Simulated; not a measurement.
## Ti$_{2}$H$_{2}$Pd: energy from the work of forces and stress

```
CELL_PARAMETERS angstrom
-1.42950 1.42950 6.26640
1.42950 -1.42950 6.26640
1.42950 1.42950 -6.26640
ATOMIC_POSITIONS crystal
Ti 0.65968 0.65968 0.00000
Ti 0.34032 0.34032 0.00000
H 0.18613 0.18613 0.00000
H 0.81387 0.81387 0.00000
Pd 0.00000 0.00000 0.00000
```

These are results of an electronic-structure code, DFT PBE, scalar-relativistic, plane waves, PAW, not measurements.

Plane waves to 420 eV, a k mesh through Γ of 18×18×18 on the computed 5-atom cell and Gaussian smearing (0.10 eV); no spin polarisation.

At the start the stress (GPa, compression positive, xx yy zz yz xz xy) is -0.98 -0.98 -0.66 0.00 0.00 0.00 and the forces (eV/Å) are Ti1 (0.00, 0.00, -0.02); Ti2 (0.00, 0.00, 0.02); H3 (0.00, 0.00, 0.00); H4 (0.00, 0.00, 0.00); Pd5 (0.00, 0.00, 0.00). Each variant moves atoms by u and then strains the cell by ε, so an atom ends at (r + u)(1 + ε); shears are tensor components, each standing twice in ε. The starting volume is 51.22 Å³.

Variant 1: strain (xx yy zz yz xz xy, %) -0.92 -0.92 -3.92 0.00 0.00 0.00, moves (Å) Ti1 (0.000, 0.000, 0.168); Ti2 (0.000, 0.000, -0.168); H3 (0.000, 0.000, -0.168); H4 (0.000, 0.000, 0.168). There the stress is 11.75 11.75 15.09 0.00 0.00 0.00 GPa and the forces (eV/Å) are Ti1 (0.00, 0.00, -2.51); Ti2 (0.00, 0.00, 2.51); H3 (0.00, 0.00, -0.08); H4 (0.00, 0.00, 0.08); Pd5 (0.00, 0.00, 0.00).

Variant 2: strain (xx yy zz yz xz xy, %) -0.49 -0.49 -6.49 0.00 0.00 0.00, moves (Å) Ti1 (0.000, 0.000, -0.073); Ti2 (0.000, 0.000, 0.073); H3 (0.000, 0.000, -0.061); H4 (0.000, 0.000, 0.061). There the stress is 11.27 11.27 20.42 0.00 0.00 0.00 GPa and the forces (eV/Å) are Ti1 (0.00, 0.00, 1.12); Ti2 (0.00, 0.00, -1.12); H3 (0.00, 0.00, 0.16); H4 (0.00, 0.00, -0.16); Pd5 (0.00, 0.00, 0.00).

Variant 3: strain (xx yy zz yz xz xy, %) 5.50 5.50 4.00 0.00 0.00 0.00, moves (Å) Ti1 (0.000, 0.000, -0.157); Ti2 (0.000, 0.000, 0.157); H3 (0.000, 0.000, -0.017); H4 (0.000, 0.000, 0.017). There the stress is -16.03 -16.03 -15.36 0.00 0.00 0.00 GPa and the forces (eV/Å) are Ti1 (0.00, 0.00, 1.01); Ti2 (0.00, 0.00, -1.01); H3 (0.00, 0.00, 0.17); H4 (0.00, 0.00, -0.17); Pd5 (0.00, 0.00, 0.00).

Variant 4: strain (xx yy zz yz xz xy, %) -1.46 -1.46 1.54 0.00 0.00 0.00, moves (Å) Ti1 (0.000, 0.000, -0.127); Ti2 (0.000, 0.000, 0.127); H3 (0.000, 0.000, -0.095); H4 (0.000, 0.000, 0.095). There the stress is 5.04 5.04 -0.33 0.00 0.00 0.00 GPa and the forces (eV/Å) are Ti1 (0.00, 0.00, 1.35); Ti2 (0.00, 0.00, -1.35); H3 (0.00, 0.00, 0.56); H4 (0.00, 0.00, -0.56); Pd5 (0.00, 0.00, 0.00).

Problem. Estimate each change of free energy from forces and stresses by the trapezoid rule along the path (r + tu)(1 + tε), t from 0 to 1, and compare with the computed change.

Solution. The derivative of the energy along the path is −F·u(1 + tε) for the atoms and −V σ(1 + tε)⁻¹ : ε for the cell, with F, σ and V taken at t (σ positive in compression; 1 eV/Å³ = 160.2 GPa). Averaging t = 0 and t = 1 gives, in meV per atom:
| variant | work on atoms | work on cell | sum | computed |
| --- | --- | --- | --- | --- |
| 1 | 79.0 | 23.7 | 102.7 | 90.7 |
| 2 | 16.6 | 43.5 | 60.1 | 55.8 |
| 3 | 32.7 | 88.0 | 120.7 | 139.2 |
| 4 | 44.8 | 4.3 | 49.1 | 54.0 |

The rule is exact for a quadratic energy surface and overshoots a term ct³ by c/2, so the difference between the last two columns measures the net anharmonic part along the path (terms of opposite sign can cancel, and the finite basis adds a little): 8 to 13 % here.

Timing: 5 timed runs behind this (PBE single point; inputs of 5 atoms) took 22 to 33 s of wall time each (median 24 s), on one thread (processor not recorded). The program was a development build.
